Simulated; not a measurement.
## PIr2: formation energy and pressure against volume per atom

Results calculated with an electronic-structure code, not measured. Plane-wave density functional theory, PAW datasets, Gaussian smearing 0.05 eV: one cell in which all forces lie under 0.002 eV/angstrom; stress (xx yy zz yz xz xy) and pressure positive in compression; site moments are of spin alone; formation energy from the elements run alike, uncorrected.

Cell of the first row (space group Fm-3m, No. 225):
```
PIr2
1.0
      0.0000     2.7365     2.7365
      2.7365     0.0000     2.7365
      2.7365     2.7365     0.0000
P Ir
1 2
Direct
  0.00000 0.00000 0.00000
  0.25000 0.25000 0.25000
  0.75000 0.75000 0.75000
```

Settings of every row: paw set soft_2; functional r2SCAN; spin treatment none; moment partition spheres; spin axis none; wave cutoff 500 eV; k mesh 10x10x10; SCF start atoms; lower state search light; symmetry use detected.

Atom first moment, atom hubbard u: 0 on all atoms.

Limits: formation energy without spin-orbit coupling on heavy elements.

```
row  volume per atom (Å³)  formation energy (eV per atom)  pressure (GPa)
  1                13.661                         -0.4497           13.57
  2                13.942                         -0.4672            6.45
  3                13.943                         -0.4672            6.43
  4                13.945                         -0.4673            6.37
  5                 14.23                         -0.4728           -0.03
  6                14.515                         -0.4676           -5.71
  7                14.537                         -0.4668           -6.13
  8                14.538                         -0.4667           -6.15
  9                14.799                               ?               ?
 10                15.226                         -0.4154          -17.24
```

Question: what formation energy and pressure should row 9 give?

Worked fit of formation energy. Take u = (V_r/V)^(2/3) − 1 with V_r = 14.23 Å³ an atom, which is twice the finite (Eulerian) strain; such expansions in the strain, on which the Birch-Murnaghan equation of state is built, carry the rest volume and the bulk modulus. The shown rows have u = 0.02758, 0.01372, 0.01368, 0.01358, 0, -0.01313, -0.01413, -0.01417, -0.0441. Least squares give formation energy = −0.47282 − 0.0056 × u + 30.131 × u² + 16.7 × u³ eV per atom; a parabola predicts inner rows, each left out in turn, worse (root mean square 0.00016 against 3.1e-05 eV per atom). All shown rows lie on it to the printed digit. The withheld row has u = -0.0258, so the fit gives −0.47282 − 0.0056 × (-0.0258) + 30.131 × (-0.0258)² + 16.7 × (-0.0258)³ = -0.4529 eV per atom.

The calculation gave -0.4529 eV per atom. The fit meets it to the printed digit.

Worked fit of pressure. Take u = (V_r/V)^(2/3) − 1 with V_r = 14.23 Å³ an atom, which is twice the finite (Eulerian) strain; such expansions in the strain, on which the Birch-Murnaghan equation of state is built, carry the rest volume and the bulk modulus. The shown rows have u = 0.02758, 0.01372, 0.01368, 0.01358, 0, -0.01313, -0.01413, -0.01417, -0.0441. Least squares give pressure = −0.031 + 451.87 × u + 1458.5 × u² + 1377 × u³ GPa; a parabola predicts inner rows, each left out in turn, worse (root mean square 0.014 against 0.0063 GPa). The rows lie off it by 0.00, 0.00, 0.00, -0.01, 0.00, 0.01, 0.00, 0.00, 0.00. The pressure vanishes at u = 0.0001, or V = 14.23 Å³ an atom, and there the bulk modulus at fixed shape and fractions is B = −V dP/dV = (2/3)(1 + u) dP/du = 301 GPa. The withheld row has u = -0.0258, so the fit gives −0.031 + 451.87 × (-0.0258) + 1458.5 × (-0.0258)² + 1377 × (-0.0258)³ = -10.74 GPa.

The calculation gave -10.75 GPa. The fit lies 0.01 GPa (0.032 % of the column's range) above it, one unit of the last digit.

Time and hardware: 10 timed runs behind this (r2SCAN single point; inputs of 3 atoms) took 0.58 to 1.2 s of wall time each (median 0.64 s), on 4 threads of AMD EPYC 9R45 (Zen 5) or Intel Xeon 6975P-C (Granite Rapids). Launch command: `dft run input.yaml --threads 4 --pin off --max-ram 7168MiB --backend cpu --events-out ev --progress --plain --runs-dir out`. The hosts were shared, so the times are rough. The program was a development build.
